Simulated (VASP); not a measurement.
The system is TaSe2.

```xyz
3
Lattice="3.5098 0.0000 0.0000 -1.7549 3.0396 0.0000 0.0000 0.0000 6.5996" Properties=species:S:1:pos:R:3 pbc="T T T"
Ta    0.0000    0.0000    0.0000
Se    0.0000    2.0264    1.6275
Se    1.7549    1.0132    4.9721
```

The cell is a database's computed one.

- Program: VASP 6.6.1
- Task: relaxation of cell and atoms
- Functional: RPBE
- Dispersion: D3
- Potentials or basis: VASP PAW PBE potentials, release 64 (Ta_pv, Se)
- Cutoff: 600 eV
- k mesh: 9 × 9 × 4
- Occupations: fermi-dirac, width 0.05 eV
- Spin: no spin polarisation

At the start: pressure 1.0 GPa; volume 23.47 Å³/atom.

How do energy, volume and symmetry change on relaxing?

Over 10 steps the energy falls by 10.8 meV/atom and the volume is 22.37 Å³/atom (-4.7 %); space group P-3m1 (No. 164, to 0.05 Å).

The path:
```
step  energy change (eV)  largest force (eV/Å)  pressure (GPa)  volume (Å³)
   1              0.0000                0.4609            1.04        70.41
   2              0.0028                0.2040           -2.59        71.97
   3             -0.0072                0.1486           -0.68        71.11
   4             -0.0122                0.1221           -0.48        70.49
   5             -0.0186                0.0569            0.07        68.89
   6             -0.0237                0.0545            0.07        68.50
   7             -0.0320                0.0464            0.13        67.30
   8             -0.0322                0.0428            0.14        67.04
   9             -0.0318                0.0816           -0.54        67.24
  10             -0.0323                0.0072           -0.04        67.10
```

Final structure:
```yaml
crystal:
  lattice:
    - [3.50125, 0.00000, 0.00000]
    - [-1.75063, 3.03217, 0.00000]
    - [0.00000, 0.00000, 6.32043]
  atoms:
    - { symbol: Ta, position: [0.00000, 0.00000, 0.00000] }
    - { symbol: Se, position: [0.33333, 0.66667, 0.26171] }
    - { symbol: Se, position: [0.66667, 0.33333, 0.73829] }
```

Caveat: the PAW data sets were made with another functional, which shifts forces and pressure a little.

Run time: the RPBE+D3 cell relaxation behind this (3 atoms in its input) took 3.1 min (wall time) on one MPI rank of AMD EPYC 9R45 (Zen 5). Launch command: `mpirun -np 1 vasp_std > vasp.out`. The host was shared, so the time is rough.
